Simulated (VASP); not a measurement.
# GaAs (Pmm2) in VASP: a series of runs

The runs below take GaAs through single point, with PBEsol.

All numbers are computed with VASP 6.6.1; they aren't measurements. Logs are shortened: lines on timing, memory, paths and dates and some standing lists are left out, and cuts for length are marked.

### Step 1. Starting point

Symmetry: Pmm2, No. 25, orthorhombic system. The conventional cell has a = 2.675 Å, b = 5.269 Å, c = 2.822 Å, α = 90.00°, β = 90.00°, γ = 90.00°. Around As (site symmetry mm2) lie 4 As at 2.68 to 2.82 Å and 2 Ga at 2.82 Å. Ga (site symmetry mm2) is surrounded by 4 Ga at 2.68 to 2.82 Å and 2 As at 2.82 Å.

Measurements of this composition are mostly on another form, of space group No. 216.

### Step 2. Single point, PBEsol

INCAR

```
SYSTEM = GaAs
PREC = Accurate ; ENCUT = 500
EDIFF = 1E-6 ; ISMEAR = 0
SIGMA = 0.05 ; LREAL = .FALSE.
LASPH = .TRUE. ; NELM = 100
ALGO = Normal ; ISIF = 2
LWAVE = .FALSE. ; LCHARG = .FALSE.
GGA = PS ; NBANDS = 16
ADDGRID = .FALSE.
```

KPOINTS

```
Automatic mesh
0
G
  3 2 3
  0 0 0
```

POSCAR

```
GaAs
1.0
    2.6750630000      0.0000000000      0.0000000000
    0.0000000000      5.2694780000      0.0000000000
    0.0000000000      0.0000000000      2.8221000000
As Ga
1 1
Direct
    0.0000000000      0.0000000000      0.0006130000
    0.0000000000      0.5000000000      0.6493870000
```

Potentials or basis: VASP PAW PBE potentials, release 64 (As, Ga_h).

Run with:

```sh
> cat potpaw_PBE.64/As/POTCAR potpaw_PBE.64/Ga_h/POTCAR > POTCAR
> mpirun -np 1 vasp_std > vasp.out
```

OUTCAR:

```text
SYSTEM = GaAs
   PREC = Accurate
   ENCUT = 500
   EDIFF = 1E-6
   ISMEAR = 0
   LREAL = .FALSE.
   LASPH = .TRUE.
   NELM = 100
   ISIF = 2
   GGA = PS

 Found      8 irreducible k-points:

 Following reciprocal coordinates:
            Coordinates               Weight
  0.000000  0.000000  0.000000      1.000000
  0.333333  0.000000  0.000000      2.000000
  0.000000  0.500000  0.000000      1.000000
  0.333333  0.500000  0.000000      2.000000
  0.000000  0.000000  0.333333      2.000000
  0.333333  0.000000  0.333333      4.000000
   k-points           NKPTS =      8   k-points in BZ     NKDIM =      8   number of bands    NBANDS=     16
   number of dos      NEDOS =    301   number of ions     NIONS =      2
   total plane-waves  NPLWV =  19200
   dimension x,y,z NGX =    20 NGY =   40 NGZ =   24
   dimension x,y,z NGXF=    40 NGYF=   80 NGZF=   48
   ions per type =               1   1
   NGX,Y,Z   is equivalent  to a cutoff of  12.43, 12.62, 14.14 a.u.
   NGXF,Y,Z  is equivalent  to a cutoff of  24.86, 25.24, 28.28 a.u.
 SYSTEM =  GaAs
   PREC   = accura    normal or accurate (medium, high low for compatibility)
   ISTART =      0    job   : 0-new  1-cont  2-samecut
   ICHARG =      2    charge: 1-file 2-atom 10-const
   ISPIN  =      1    spin polarized calculation?
   LNONCOLLINEAR =      F non collinear calculations
   LSORBIT =      F    spin-orbit coupling
   LASPH  =      T    aspherical Exc in radial PAW
   ENCUT  =  500.0 eV  36.75 Ry    6.06 a.u.   4.88  9.61  5.15*2*pi/ulx,y,z
   NELM   =    100;   NELMIN=  2; NELMDL= -5     # of ELM steps
   EDIFF  = 0.1E-05   stopping-criterion for ELM
   LREAL  =      F    real-space projection
   EDIFFG = 0.1E-04   stopping-criterion for IOM
   NSW    =      0    number of steps for IOM
   IBRION =     -1    ionic relax: 0-MD 1-quasi-New 2-CG
   NFREE  =      0    steps in history (QN), initial steepest desc. (CG)
   ISIF   =      2    stress and relaxation
   ISYM   =      2    0-nonsym 1-usesym 2-fastsym
   POTIM  = 0.5000    time-step for ionic-motion
   TEBEG  =    0.0;   TEEND  =   0.0 temperature during run
   PSTRESS=    0.0 pullay stress
   NELECT =      18.0000    total number of electrons
   NUPDOWN=      -1.0000    fix difference up-down
   EMIN   =  10.00;   EMAX   =-10.00  energy-range for DOS
   EFERMI =   0.00;   METHOD = LEGACY
   ISMEAR =     0;   SIGMA  =   0.05  broadening in eV -4-tet -1-fermi 0-gaus
   EFERMI_NEDOS =   21; number of points for ismear=-14 and -15
   IALGO  =     38    algorithm
   IMIX   =      4    mixing-type and parameters
     AMIX     =   0.40;   BMIX     =  1.00
     AMIX_MAG =   1.60;   BMIX_MAG =  1.00
  volume/ion in A,a.u.               =      19.89       134.23
  Fermi-wavevector in a.u.,A,eV,Ry     =   1.256824  2.375052 21.491839  1.579606
  Thomas-Fermi vector in A             =   2.390513
   LORBIT       =      0    0 simple, 1 ext, 2 COOP (PROOUT), +10 PAW based schemes
   GGA     = PS    functional components
   LHFCALC =     F    Hartree Fock is set to
   AEXX    =    0.0000 exact exchange contribution
   IVDW    =     0    specifies the selected vdW correction
   LEPSILON=     F    determine dielectric tensor
   LRPA    =     F    only Hartree local field effects (RPA)
 non-spin polarized calculation
 Gauss-broadening in eV      SIGMA  =   0.05
  energy-cutoff  :      500.00
  volume of cell :       39.78
 maximum number of plane-waves:      1018
 NGX is ok and might be reduce to    20
   NGX =  9   NGY = 19   NGZ = 11

 number of electron      17.9999984 magnetization

 Free energy of the ion-electron system (eV)
  ---------------------------------------------------
  ext. energy  EPLUGINS =         0.00000000
  ---------------------------------------------------
  free energy    TOTEN  =        -8.29933785 eV

  energy without entropy =       -8.29600422  energy(sigma->0) =       -8.29767104

 E-fermi :   5.3460     XC(G=0): -10.6613

 val. band max:        5.3451950557   @ k =   0.3333   0.5000   0.0000
 cond. band min:       5.4969358876   @ k =   0.0000   0.5000   0.0000
 fundamental gap:      0.1517408319
 Fermi energy:         5.3459620064

 k-point     1 :       0.0000    0.0000    0.0000
  band No.  band energies     occupation
      1     -10.0672      2.00000
      2      -9.8247      2.00000
      3      -9.6026      2.00000
      4      -9.5759      2.00000
      5      -9.5752      2.00000
      6      -7.2714      2.00000
      7      -2.2271      2.00000
      8       0.5345      2.00000
      9      10.4618      0.00000
     10      12.2174      0.00000
     11      12.8387      0.00000
     12      13.5568      0.00000
     13      16.2403      0.00000
     14      16.8782      0.00000
     15      16.9789      0.00000
     16      18.1321      0.00000

 k-point     2 :       0.3333    0.0000    0.0000
  band No.  band energies     occupation
      1      -9.8706      2.00000
      2      -9.7362      2.00000
      3      -9.7005      2.00000
      4      -9.6524      2.00000
      5      -9.5876      2.00000
      6      -5.1841      2.00000
      7      -0.0332      2.00000
      8       2.5160      2.00000
      9       3.0874      2.00000
     10       7.3268      0.00000
     11      11.6662      0.00000
     12      12.1139      0.00000
     13      14.9642      0.00000
     14      15.7309      0.00000
     15      18.9076      0.00000
     16      19.7982      0.00000

 k-point     3 :       0.0000    0.5000    0.0000
  band No.  band energies     occupation
      1     -10.0659      2.00000
      2      -9.8110      2.00000
      3      -9.6043      2.00000
      4      -9.5758      2.00000
      5      -9.5756      2.00000
      6      -6.8358      2.00000
      7      -4.1989      2.00000
      8       5.4969      0.00002
      9       6.3917      0.00000
     10      10.6631      0.00000
     11      12.5096      0.00000
     12      13.8611      0.00000
     13      15.5077      0.00000
     14      15.9268      0.00000
     15      16.9221      0.00000
     16      17.6416      0.00000

 k-point     4 :       0.3333    0.5000    0.0000
  band No.  band energies     occupation
      1      -9.8702      2.00000
      2      -9.7394      2.00000
      3      -9.7004      2.00000
      4      -9.6380      2.00000
      5      -9.5880      2.00000
      6      -4.8116      2.00000
      7      -1.9355      2.00000
      8       3.5581      2.00000
      9       5.3452      1.01731
     10       7.8908      0.00000
     11       8.6154      0.00000
     12      12.2794      0.00000
     13      15.9285      0.00000
     14      16.2956      0.00000
     15      16.5523      0.00000
     16      17.9413      0.00000

 k-point     5 :       0.0000    0.0000    0.3333
  band No.  band energies     occupation
      1      -9.9931      2.00000
      2      -9.7226      2.00000
      3      -9.6490      2.00000
      4      -9.6458      2.00000
      5      -9.5669      2.00000
      6      -5.4683      2.00000
      7      -0.6104      2.00000
      8       2.5281      2.00000
      9       2.7082      2.00000
     10       6.5756      0.00000
     11       9.2565      0.00000
     12      13.6254      0.00000
     13      16.9622      0.00000
     14      18.3264      0.00000
     15      18.5239      0.00000
     16      20.0298      0.00000

 k-point     6 :       0.3333    0.0000    0.3333
  band No.  band energies     occupation
      1      -9.8253      2.00000
      2      -9.7192      2.00000
      3      -9.6941      2.00000
      4      -9.6280      2.00000
      5      -9.6176      2.00000
      6      -3.4022      2.00000
      7       1.6055      2.00000
      8       4.4349      2.00000
      9       4.4607      2.00000
     10       4.8998      2.00000
     11       8.0728      0.00000
     12       9.7202      0.00000
     13      11.2355      0.00000
     14      13.6986      0.00000
     15      13.8771      0.00000
     16      16.8835      0.00000

 [... further k-points ...]

------------------------ aborting loop because EDIFF is reached ----------------------------------------

  FORCE on cell =-STRESS in cart. coord.  units (eV):
  Direction    XX          YY          ZZ          XY          YZ          ZX
  --------------------------------------------------------------------------------------
  -------------------------------------------------------------------------------------
  Total        3.6534785     -7.7867821      0.6038002      0.0000000      0.0000000      0.0000000
  in kB      147.1441933   -313.6133879     24.3181084      0.0000000      0.0000000      0.0000000
  external PRESSURE =     -47.3836954 kB  Pullay stress =       0.0000000 kB

 VOLUME and BASIS-vectors are now :
 -----------------------------------------------------------------------------
  energy-cutoff  :      500.00
  volume of cell :       39.78
      direct lattice vectors                 reciprocal lattice vectors
     2.675063000  0.000000000  0.000000000     0.373822972  0.000000000  0.000000000
     0.000000000  5.269478000  0.000000000     0.000000000  0.189772118  0.000000000
     0.000000000  0.000000000  2.822100000     0.000000000  0.000000000  0.354346054

 POSITION                                       TOTAL-FORCE (eV/Angst)
 -----------------------------------------------------------------------------------
      0.00000      0.00000      0.00173         0.000000      0.000000     -0.202716
      0.00000      2.63474      1.83264         0.000000      0.000000      0.202716
 -----------------------------------------------------------------------------------
    total drift:                               -0.000000     -0.000000      0.000734

  FREE ENERGIE OF THE ION-ELECTRON SYSTEM (eV)
  ---------------------------------------------------
  free  energy   TOTEN  =        -8.2993378486 eV

  energy  without entropy=       -8.2960042219  energy(sigma->0) =       -8.29767104
```

It took 4.4 s on 1 thread of Intel Xeon 6975P-C (Granite Rapids), shared host; peak memory 0.14 GiB.

The run converged, but some of its settings lie outside the range that counts as converged, so its numbers aren't taken as properties of the crystal.

What came out:

```yaml
Free_energy: -8.2993 eV
Pressure: -4.7 GPa
Largest_force: 0.203 eV/Å
Band_gap_on_the_k_mesh: none (metal or under the smearing width)
```

Caveat: the k mesh is coarse (spacing up to 0.78 Å⁻¹), so the values aren't converged; the cutoff is under 1.25 times the usual one of these potentials, so pressure, stress and relaxed cells hold a basis-set (Pulay) error; the PAW data sets were made with another functional, which shifts forces and pressure a little.

### Step 3. Single point, PBEsol

INCAR is that of step 2.

KPOINTS is that of step 2.

POSCAR

```
GaAs
1.0
    2.6750630000      0.0000000000      0.0000000000
    0.0000000000      5.2694780000      0.0000000000
    0.0000000000      0.0000000000      2.8221000000
As Ga
1 1
Direct
    0.0141310000      0.0026390000     -0.0361220000
   -0.0024510000      0.4976780000      0.6388620000
```

Potentials or basis: VASP PAW PBE potentials, release 64 (As, Ga_h).

Run with:

```sh
> cat potpaw_PBE.64/As/POTCAR potpaw_PBE.64/Ga_h/POTCAR > POTCAR
> mpirun -np 1 vasp_std > vasp.out
```

Run time: 3.8 s. Hardware: 1 thread of Intel Xeon 6975P-C (Granite Rapids), shared host; peak memory 0.14 GiB.

These settings aren't checked as converged: the numbers below hold their error.

Results:

| Quantity | Value |
| --- | --- |
| Free energy | -8.3151 eV |
| Pressure | -4.5 GPa |
| Largest force | 0.220 eV/Å |
| Band gap on the k mesh | none (metal or under the smearing width) |

Caveat: the k mesh is coarse (spacing up to 0.78 Å⁻¹), so the values aren't converged; the cutoff is under 1.25 times the usual one of these potentials, so pressure, stress and relaxed cells hold a basis-set (Pulay) error; the PAW data sets were made with another functional, which shifts forces and pressure a little.

### Step 4. Single point, PBEsol

INCAR, as its differences from that of step 3:

```diff
@@ -1,3 +1,3 @@
 SYSTEM = GaAs
-PREC = Accurate ; ENCUT = 500
+PREC = Accurate ; ENCUT = 700
 EDIFF = 1E-6 ; ISMEAR = 0
```

KPOINTS is that of step 3.

POSCAR

```
GaAs
1.0
    2.6750630000      0.0000000000      0.0000000000
    0.0000000000      5.2694780000      0.0000000000
    0.0000000000      0.0000000000      2.8221000000
As Ga
1 1
Direct
    0.0000000000      0.0000000000      0.0006130000
    0.0000000000      0.5000000000      0.6493870000
```

Run with:

```sh
> cat potpaw_PBE.64/As/POTCAR potpaw_PBE.64/Ga_h/POTCAR > POTCAR
> mpirun -np 1 vasp_std > vasp.out
```

Run time: 4.6 s. Hardware: 1 thread of Intel Xeon 6975P-C (Granite Rapids), shared host; peak memory 0.16 GiB.

The run converged, but some of its settings lie outside the range that counts as converged, so its numbers aren't taken as properties of the crystal.

Results:

```yaml
Free_energy: -8.3008 eV
Pressure: -4.5 GPa
Largest_force: 0.201 eV/Å
Band_gap_on_the_k_mesh: none (metal or under the smearing width)
```

Caveat: the k mesh is coarse (spacing up to 0.78 Å⁻¹), so the values aren't converged; the PAW data sets were made with another functional, which shifts forces and pressure a little.

### Step 5. Single point, PBEsol

INCAR is that of step 4.

KPOINTS is that of step 4.

POSCAR

```
GaAs
1.0
    2.6750630000      0.0000000000      0.0000000000
    0.0000000000      5.2694780000      0.0000000000
    0.0000000000      0.0000000000      2.8221000000
As Ga
1 1
Direct
    0.0141310000      0.0026390000     -0.0361220000
   -0.0024510000      0.4976780000      0.6388620000
```

Run with:

```sh
> cat potpaw_PBE.64/As/POTCAR potpaw_PBE.64/Ga_h/POTCAR > POTCAR
> mpirun -np 1 vasp_std > vasp.out
```

It took 5.2 s on 1 thread of Intel Xeon 6975P-C (Granite Rapids), shared host; peak memory 0.16 GiB.

The run converged, but some of its settings lie outside the range that counts as converged, so its numbers aren't taken as properties of the crystal.

What came out:

```
Free energy            : -8.3164 eV
Pressure               : -4.2 GPa
Largest force          : 0.219 eV/Å
Band gap on the k mesh : none (metal or under the smearing width)
```

Caveat: the k mesh is coarse (spacing up to 0.78 Å⁻¹), so the values aren't converged; the PAW data sets were made with another functional, which shifts forces and pressure a little.

### Step 6. Single point, PBEsol

INCAR, as its differences from that of step 5:

```diff
@@ -1,3 +1,3 @@
 SYSTEM = GaAs
-PREC = Accurate ; ENCUT = 700
+PREC = Accurate ; ENCUT = 800
 EDIFF = 1E-6 ; ISMEAR = 0
```

KPOINTS is that of step 5.

POSCAR

```
GaAs
1.0
    2.6750630000      0.0000000000      0.0000000000
    0.0000000000      5.2694780000      0.0000000000
    0.0000000000      0.0000000000      2.8221000000
As Ga
1 1
Direct
    0.0000000000      0.0000000000      0.0006130000
    0.0000000000      0.5000000000      0.6493870000
```

Potentials or basis: VASP PAW PBE potentials, release 64 (As, Ga_h).

Run with:

```sh
> cat potpaw_PBE.64/As/POTCAR potpaw_PBE.64/Ga_h/POTCAR > POTCAR
> mpirun -np 1 vasp_std > vasp.out
```

Run time: 5.4 s. Hardware: 1 thread of Intel Xeon 6975P-C (Granite Rapids), shared host; peak memory 0.19 GiB.

These settings aren't checked as converged: the numbers below hold their error.

What came out:

```yaml
Free_energy: -8.3008 eV
Pressure: -4.4 GPa
Largest_force: 0.202 eV/Å
Band_gap_on_the_k_mesh: none (metal or under the smearing width)
```

Caveat: the k mesh is coarse (spacing up to 0.78 Å⁻¹), so the values aren't converged; the PAW data sets were made with another functional, which shifts forces and pressure a little.

### Step 7. For comparison

An earlier run on the cell as given: functional PBE; potentials or basis VASP PAW PBE potentials, release 64 (As, Ga_d); cutoff 520 eV; k mesh 10 × 5 × 9; occupations fermi-dirac, width 0.05 eV; no spin polarisation.

- Pressure: 0.1 GPa
- Largest force: 0.059 eV/Å
- Band gap on the k mesh: none (metal or under the smearing width)
